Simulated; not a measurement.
The system is EuZn2Sb2.

```xyz
5
Lattice="4.5109 0.0000 0.0000 -2.2554 3.9065 0.0000 0.0000 0.0000 7.5225" Properties=species:S:1:pos:R:3 pbc="T T T"
Eu    0.0000    0.0000    0.0000
Sb    0.0000    2.6043    2.0117
Sb    2.2554    1.3022    5.5108
Zn    0.0000    2.6043    4.8031
Zn    2.2554    1.3022    2.7194
```

The cell is a database's computed one.

Program: an electronic-structure code. Alike in all runs: task band structure; potentials or basis built-in PAW; cell as given; smearing fermi-dirac 0.05 eV. Hardware: 2 threads of Intel(R) Xeon(R) Platinum 8488C (Sapphire Rapids), on a shared host.

Q: Order these runs on this cell by their wall time, lowest first.
A. level LDA; spin collinear, ferromagnetic start; k mesh 7 × 7 × 4; cutoff (eV) 420
B. level r2SCAN; spin non-collinear, ferromagnetic start, SOC; k mesh 5 × 5 × 3; cutoff (eV) 500
C. level LDA; spin non-collinear, ferromagnetic start, SOC; k mesh 5 × 5 × 3; cutoff (eV) 420

A: A (34 s), C (170 s), B (430 s).

Caveats: a cell with one magnetic atom can't hold antiferromagnetic order, which such compounds often take; the magnetic or orbital state may not be the lowest (some runs).

Not every run made on this cell is shown here.
